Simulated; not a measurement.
Crystal: PRu.

```xyz
8
Lattice="5.5334 0.0000 0.0000 0.0000 3.1849 0.0000 0.0000 0.0000 6.1313" Properties=species:S:1:pos:R:3 pbc="T T T"
Ru    0.0771    2.3887    1.2699
Ru    5.4562    0.7962    4.8613
Ru    2.8438    2.3887    1.7957
Ru    2.6896    0.7962    4.3356
P     4.4836    2.3887    3.4694
P     1.0497    0.7962    2.6619
P     1.7169    2.3887    5.7275
P     3.8164    0.7962    0.4038
```

The cell is a database's computed one.

Base run:

```yaml
Program: an electronic-structure code
Functional: LDA
Potentials_or_basis: built-in PAW
Cutoff: "420 eV (not typed: the program's choice for these potentials)"
k_mesh: 5 × 8 × 5
Occupations: fermi-dirac, width 0.05 eV
Spin: no spin polarisation
```

Its results: band gap on the k mesh none (metal or under the smearing width); pressure -8.3 GPa; largest force 0.106 eV/Å.

Q: The run is repeated on the same cell with these changes: functional from LDA to PBEsol. What comes out?

A: Band gap on the k mesh none (metal or under the smearing width); pressure -4.4 GPa; largest force 0.166 eV/Å.

PBEsol binds less tightly than LDA, so the same cell stands under more pressure.

Caveats: the PAW data sets come from PBE, with cores solved anew for the run's functional, which leaves a small shift of forces and pressure.

Wall time of the runs with 8 atoms in the input: PBEsol band structure, 3.4 s; LDA band structure, 4.8 s. They ran on 4 threads of AMD EPYC 9R45 (Zen 5). Launch command: `dft run input.yaml --threads 4 --pin off --max-ram 11264MiB --backend cpu --events-out ev --progress --plain --runs-dir out`. Each time covers all that its run computed. The hosts were shared with other jobs. The program was a development build.
